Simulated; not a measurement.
## SCF settings study, CoS

System: CoS, a measured crystal structure (space group P6_3/mmc); the cell holds 4 atoms. Source: COD entry 9008884, which need not be the ambient phase.

```
Co S
1.0
     3.36700    0.00000    0.00000
    -1.68350    2.91591    0.00000
     0.00000    0.00000    5.16000
Co S
2 2
Direct
  0.00000 0.00000 0.00000
  0.00000 0.00000 0.50000
  0.33333 0.66667 0.25000
  0.66667 0.33333 0.75000
```

Atoms are numbered from 1 in the order listed.

Computed with DFT, r2SCAN, PAW, plane waves, scalar-relativistic.

```
Plane-wave cutoff : 500 eV
k-point mesh      : 8×8×5 (Γ-centred)
Occupations       : Gaussian smearing, 0.03 eV
Spin              : off
```

The starting density is a sum of atomic densities corrected by a trained network, so it is already close to self-consistency.

Spin is off, though the compound may be magnetic.

The run was started with:
```sh
dft run input.yaml --threads 2 --pin off --max-ram 5120MiB --backend cpu --events-out ev --progress --plain --runs-dir out
```

Machine: 2 threads of Arm Neoverse V1 (shared host).

Each row changes the named settings. The search for lower states is off throughout, and rows that name a mixer don't switch to direct minimisation unless they say so. “A, then B” is a new run with the settings A changed by B. Counts include iterations that the program adds to test a close or to solve more bands, and some failed runs stop two short of their limit.

```tsv
settings	iteration limit	outcome	wall time (s)	result against the default run
default SCF settings	default	converged in 9 iterations	4.3	reference
Anderson, β 1.0, history 12, no preconditioner	100	converged in 8 iterations	4.4	the same free energy
Broyden, β 0.5, preconditioner LDOS	100	converged in 9 iterations	4.9	the same free energy
linear mixing, β 0.9, no preconditioner	100	cut off at the time limit after 73 iterations	150	cycles
iteration limit 12	12	converged in 9 iterations	4.4	the same free energy
cutoff 120 eV	100	converged in 10 iterations	1.4	free energy shifted by +141850 meV/atom, so these numbers say nothing of the material, pressure -84.5 GPa against -4.4
one k-point (Gamma), no switch to direct minimisation	100	converged in 21 iterations	2.5	free energy shifted by +1892 meV/atom, pressure 10.9 GPa against -4.4
linear mixing, β 1.0, Kerker	100	not converged after 100 iterations	120	cycles
linear mixing, β 1.0, Kerker, then β lowered to 0.25	100	converged in 39 iterations	11	the same free energy
linear mixing, β 1.0, Kerker, then mixing history raised to 8	100	converged in 11 iterations	5.4	the same free energy
linear mixing, β 1.0, Kerker, then preconditioner removed	100	cut off at the time limit after 68 iterations	150	cycles
linear mixing, β 1.0, Kerker, then a switch to direct minimisation allowed after 20 iterations, with a limit of 100	100	converged in 30 iterations	67	the same free energy
linear mixing, β 0.7, no preconditioner	100	cut off at the time limit after 93 iterations	150	cycles
direct minimisation	150	converged in 7 iterations	16	the same free energy
Broyden, β 0.9, history 8, no preconditioner	100	converged in 8 iterations	4.3	the same free energy
```

With the default settings (MSR1 mixing, preconditioner Resta) the run converges, with no gap on the k-mesh. At the default threshold and band count the same state takes 7 iterations at best (“direct minimisation”) and 39 at worst (“linear mixing, β 1.0, Kerker, then β lowered to 0.25”). 4 of 15 runs gave no result.
